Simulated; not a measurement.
Crystal: CrAgS2.

```
Ag Cr S
1.0
     1.74870    1.00961    6.82700
    -1.74870    1.00961    6.82700
     0.00000   -2.01922    6.82700
Ag Cr S
1 1 2
Direct
  0.84400 0.84400 0.84400
  0.00000 0.00000 0.00000
  0.26590 0.26590 0.26590
  0.72870 0.72870 0.72870
```

| Quantity | Value |
| --- | --- |
| Program | unnamed code |
| Task | relaxation of cell and atoms |
| Functional | LDA |
| Potentials or basis | built-in PAW |
| Cutoff | 420 eV (not typed: the program's choice for these potentials) |
| k mesh | 9 × 9 × 9 |
| Occupations | fermi-dirac, width 0.05 eV |
| Spin | collinear spin, ferromagnetic start |
| Starting moments | [0.0, 3.0, 0.0, 0.0] μB |

At the start: volume 18.08 Å³/atom.

How do energy, volume and symmetry change on relaxing?

It ends after 5 steps and the volume is 16.81 Å³/atom (-7.0 %); space group R3m (No. 160, to 0.05 Å); moment 2.98 μB per cell.

Step by step:
| step | energy change (eV) | largest force (eV/Å) | volume (Å³) |
| --- | --- | --- | --- |
| 1 | 0.0000 | 0.6373 | 72.32 |
| 2 | -0.1458 | 0.2116 | 67.65 |
| 3 | -0.1485 | 0.0240 | 67.27 |
| 4 | -0.1487 | 0.0051 | 67.23 |
| 5 | -0.1477 | 0.0049 | 67.23 |

Final structure:
```yaml
crystal:
  lattice:
    - [1.71654, 0.99104, 6.58621]
    - [-1.71654, 0.99104, 6.58621]
    - [0.00000, -1.98209, 6.58621]
  atoms:
    - { symbol: Ag, position: [0.84674, 0.84674, 0.84674] }
    - { symbol: Cr, position: [0.99888, 0.99888, 0.99888] }
    - { symbol: S, position: [0.26553, 0.26553, 0.26553] }
    - { symbol: S, position: [0.72745, 0.72745, 0.72745] }
```

Caveat: the plane-wave basis is chosen anew once the cell has moved, so the energies of steps on either side of that aren't comparable; a cell with one magnetic atom can't hold antiferromagnetic order, which such compounds often take; the PAW data sets come from PBE, with cores solved anew for the run's functional, which leaves a small shift of forces and pressure.

The LDA cell relaxation behind this (4 atoms in its input) took 41 s (wall time) on 2 threads of Intel Xeon Platinum 8488C (Sapphire Rapids), with a peak memory of 0.6 GiB. Command: `dft run input.yaml --threads 2 --pin off --max-ram 5632MiB --backend cpu --events-out ev --progress --plain --runs-dir out`. The host was shared, and the program was a development build.
